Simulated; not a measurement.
**TlF: one atom moved over a plane**

The calculation used an electronic-structure code, DFT r2SCAN, scalar-relativistic, plane waves, PAW. Settings: plane waves to 500 eV, k-mesh 10×10×10 (Γ-centred), Gaussian smearing 0.05 eV. Spin–orbit coupling is left out, which can shift energies with elements as heavy as these. No spin polarisation. Energies are free energies at this smearing, counted from the undisturbed cell; pressure is positive in compression.

Zero of the scan (as given, not relaxed at this level; it stands at 1.2 GPa, and it needn't be the usual structure):

```xyz
2
Lattice="-1.8855 1.8855 3.0575 1.8855 -1.8855 3.0575 1.8855 1.8855 -3.0575" Properties=species:S:1:pos:R:3 pbc="T T T"
Tl    0.0000    0.0000    0.0000
F     0.0000    0.0000    3.0575
```

Atom 2 (F) is moved by p along (0.707, 0.707, 0.000) and q along (0.000, 0.000, 1.000) (Å), all else fixed. Points are written (p, q).

p was sampled at -0.450, -0.225, 0.000, 0.225, 0.450 and q at -0.450, -0.225, 0.000, 0.225, 0.450.

Where on the computed points is the energy highest, and how high?

At (-0.450, 0.000), (0.450, 0.000): 0.16 eV/cell.

Away from (0, 0), which computed point is lowest?

(0.000, -0.450), (0.000, 0.450): -0.02 eV/cell.

The map, in eV/cell:

```
 p \ q  -0.450  -0.225  0.000  0.225  0.450
-0.450    0.12    0.14   0.16   0.14   0.12
-0.225    0.00    0.01   0.02   0.01   0.00
 0.000   -0.02   -0.01   0.00  -0.01  -0.02
 0.225    0.00    0.01   0.02   0.01   0.00
 0.450    0.12    0.14   0.16   0.14   0.12
```

Timing: 9 of the runs behind this (r2SCAN single point; inputs of 2 atoms) took 10 to 45 s of wall time each (median 21 s), on one thread of Arm Neoverse V1. Launch command: `dft run input.yaml --threads 1 --pin off --max-ram 2560MiB --backend cpu --events-out ev --progress --plain --runs-dir out`. The hosts were shared, so the times are rough. The program was a development build.
